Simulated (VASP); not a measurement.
The system is Ti2AlN.

```
Ti Al N
1.0
     2.98003    0.00000    0.00000
    -1.49002    2.58078    0.00000
     0.00000    0.00000   13.62440
Ti Al N
4 2 2
Direct
  0.33333 0.66667 0.08584
  0.66667 0.33333 0.58584
  0.66667 0.33333 0.91416
  0.33333 0.66667 0.41416
  0.33333 0.66667 0.75000
  0.66667 0.33333 0.25000
  0.00000 0.00000 0.00000
  0.00000 0.00000 0.50000
```

The cell comes from a database or a generator and needn't be the stable form of this composition.

| Quantity | Value |
| --- | --- |
| Program | VASP 6.6.1 |
| Task | relaxation of cell and atoms |
| Functional | LDA |
| Potentials or basis | VASP PAW LDA potentials, release 64 (Ti_sv, Al, N) |
| Cutoff | 600 eV |
| k mesh | 15 × 15 × 3 |
| Occupations | methfessel-paxton, width 0.1 eV |
| Spin | no spin polarisation |

At the start: pressure -7.7 GPa; volume 13.10 Å³/atom.

Question: How do energy, volume and symmetry change on relaxing?

Answer: Over 5 steps the energy falls by 14.3 meV/atom and the volume is 12.59 Å³/atom (-3.9 %); space group P6_3/mmc (No. 194, to 0.05 Å).

The path:
| step | energy change (eV) | largest force (eV/Å) | pressure (GPa) | volume (Å³) |
| --- | --- | --- | --- | --- |
| 1 | 0.0000 | 0.5798 | -7.74 | 104.78 |
| 2 | 0.1269 | 1.0899 | 13.12 | 95.48 |
| 3 | -0.1144 | 0.0228 | -0.21 | 100.84 |
| 4 | -0.1144 | 0.0365 | -0.04 | 100.76 |
| 5 | -0.1147 | 0.0093 | 0.00 | 100.70 |

Final structure:
```yaml
crystal:
  lattice:
    - [2.94451, 0.00000, 0.00000]
    - [-1.47226, 2.55002, 0.00000]
    - [0.00000, 0.00000, 13.41113]
  atoms:
    - { symbol: Ti, position: [0.33333, 0.66667, 0.08512] }
    - { symbol: Ti, position: [0.66667, 0.33333, 0.58512] }
    - { symbol: Ti, position: [0.66667, 0.33333, 0.91488] }
    - { symbol: Ti, position: [0.33333, 0.66667, 0.41488] }
    - { symbol: Al, position: [0.33333, 0.66667, 0.75000] }
    - { symbol: Al, position: [0.66667, 0.33333, 0.25000] }
    - { symbol: N, position: [0.00000, 0.00000, 0.00000] }
    - { symbol: N, position: [0.00000, 0.00000, 0.50000] }
```

Run time: the LDA cell relaxation behind this (8 atoms in its input) took 8.6 min on 2 MPI ranks of Intel Xeon Platinum 8259CL (Skylake/Cascade Lake). Launch command: `mpirun -np 2 vasp_std > vasp.out`. The host was shared with other jobs, which can slow a run.
